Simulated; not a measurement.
## MgBr2 (P-3m1): gap, valleys and masses

```xyz
3
Lattice="3.8188 0.0000 0.0000 -1.9094 3.3071 0.0000 0.0000 0.0000 6.5976" Properties=species:S:1:pos:R:3 pbc="T T T"
Mg    0.0000    0.0000    0.0000
Br    0.0000    2.2048    1.5033
Br    1.9094    1.1024    5.0943
```

Level of theory, where no other is named: PBEsol, all-electron LAPW, with spin-orbit coupling. k mesh 8×8×4, fixed occupations, basis error target 1 meV/atom. The cell was relaxed by PAW under this functional, which moved its volume by +6 % from the database entry's.

Extrema are searched on a 8×8×4 mesh and refined by Newton steps; masses come from band slopes 0.005 Å⁻¹ away, 1/m* = (1/ħ²) d²E/dk², negative for holes (the finite step makes the lightest masses up to about 3 % heavy). k is in units of the reciprocal vectors.

Question: Where are the band edges, and is the gap direct?

Answer: The valence maximum lies at Gamma (0.000, 0.000, 0.000) and the conduction minimum at Gamma (0.000, 0.000, 0.000), so the Kohn-Sham gap of 4.237 eV is direct.

Question: What are the electron masses at the edge?

Answer: The principal masses are 0.269, 0.269, 0.346 mₑ. One valley has a density-of-states mass (m₁m₂m₃)^(1/3) = 0.293; the direction-averaged conductivity mass 3/Σ(1/mᵢ) is 0.291 mₑ.

Question: What are the hole masses at the edge?

Answer: The principal masses are 0.548, 0.548, 8.65 mₑ. One valley has a density-of-states mass (m₁m₂m₃)^(1/3) = 1.38; the direction-averaged conductivity mass 3/Σ(1/mᵢ) is 0.797 mₑ. Another band lies 29 meV away, so these masses hold only close to the edge.

Question: What gap does PAW give in the same cell?

Answer: 4.235 eV, -2 meV from the LAPW value.

Question: What does spin-orbit coupling change?

Answer: The gap goes from 4.417 to 4.237 eV. The valence levels at the maximum lie at 0.000, -0.029, -0.384 eV (pairs).

Known limits: semilocal gaps are low, and what follows the gap (onsets, screening, light masses) shifts with it; no dispersion correction, so the spacing and stiffness between layers or molecules are poor; the k mesh misses the point K, so gaps read on it can be too wide; the frozen-core PAW files of the compared runs were fitted under PBE, their cores solved anew for this functional.

Timing: 4 timed runs behind this (inputs of 3 atoms) took 4.9 to 64 s of wall time each, on 2 threads of Intel Xeon Platinum 8488C (Sapphire Rapids). For example: PBEsol band structure with spin-orbit coupling, 64 s. Launch command: `dft run input.yaml --threads 2 --pin off --max-ram 6144MiB --backend cpu --events-out ev --progress --plain --runs-dir out`. The hosts were shared, so the times are rough. The program was a development build.
